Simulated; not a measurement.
Metals for narrow interconnects: the product ρλ

Plane-wave DFT, PBE, scalar-relativistic PAW potentials, cutoff 420 eV, no spin-orbit coupling; no spin polarisation. Relaxed crystals; Boltzmann transport at 300 K with one relaxation time τ for all states, on bands interpolated from the mesh shown (Fermi–Dirac smearing 0.15 eV in the self-consistent run).

| metal | k mesh | σ/τ xx, yy, zz (10²⁰ Ω⁻¹ m⁻¹ s⁻¹) | N(E_F) (states eV⁻¹ nm⁻³, both spins) |
| --- | --- | --- | --- |
| Ta (Im-3m) | 20×20×20 | 15.45, 15.45, 15.45 | 71.6 |
| Ta₂C (P-3m1) | 18×18×8 | 2.43, 2.43, 2.94 | 15.8 |
| Rh (Fm-3m) | 20×20×20 | 19.71, 19.71, 19.71 | 95.1 |
| BiTe (Fm-3m) | 12×12×12 | 18.97, 18.97, 18.97 | 20.9 |

Question: Get the Fermi velocity and ρλ of each, along its best-conducting axis, without knowing τ.

Answer: The trace of σ/τ is e²N(E_F)⟨v²⟩, which gives the root mean square velocity. With ρ = 1/((σ/τ)τ) and λ = vτ the time drops out: ρλ = v/(σ/τ).
```tsv
metal	v (10⁵ m/s)	ρλ (10⁻¹⁶ Ω m²)
Rh (Fm-3m)	6.23	3.2
Ta (Im-3m)	6.35	4.1
BiTe (Fm-3m)	13.02	6.9
Ta₂C (P-3m1)	5.55	18.9
```

ρλ measures the inverse of the Fermi surface's area in k space (1/(ρλ) = e²S_F/(12π³ħ) for an isotropic metal), not the velocity: slow d electrons on a large surface can match fast s electrons. Copper's value in the literature is about 6.7×10⁻¹⁶ Ω m².

Question: How much resistivity do surfaces and grain boundaries add in a square wire 10 nm wide, with diffuse surfaces, grains as wide as the wire and a reflection coefficient of 0.3?

Answer: In the common approximations to Fuchs–Sondheimer and Mayadas–Shatzkes, Δρ = ρλ [3(1 − p)/(4d) + 3R/(2D(1 − R))], with specularity p = 0, R = 0.3, and width d and grain size D both 10 nm, so Δρ = ρλ × 1.39×10⁸ m⁻¹: Rh (Fm-3m) 4.4 μΩ cm, Ta (Im-3m) 5.7 μΩ cm, BiTe (Fm-3m) 9.6 μΩ cm, Ta₂C (P-3m1) 26.3 μΩ cm. The rise is smallest in Rh (Fm-3m). The wire's resistivity is this plus the bulk value, which needs phonon and disorder scattering and wasn't computed, so a small ρλ is needed but not enough: a wire metal must also be stable, stay ordered and resist electromigration and oxidation. One τ for all states gives, as a rule, a lower ρλ than one λ would, by some tens of per cent where velocities vary over the Fermi surface, which flatters d metals against copper, and the values hang on the mesh; the best axis of an anisotropic metal needs oriented grains, and the mean velocity understates λ along it.

Spin-orbit coupling, left out, matters for the members with heavy elements.

Cost: about 17 core-minutes for the runs cited, on AMD EPYC 7R43 (Zen 3), Intel Xeon Platinum 8488C (Sapphire Rapids), Intel Xeon 6975P-C (Granite Rapids) (shared hosts).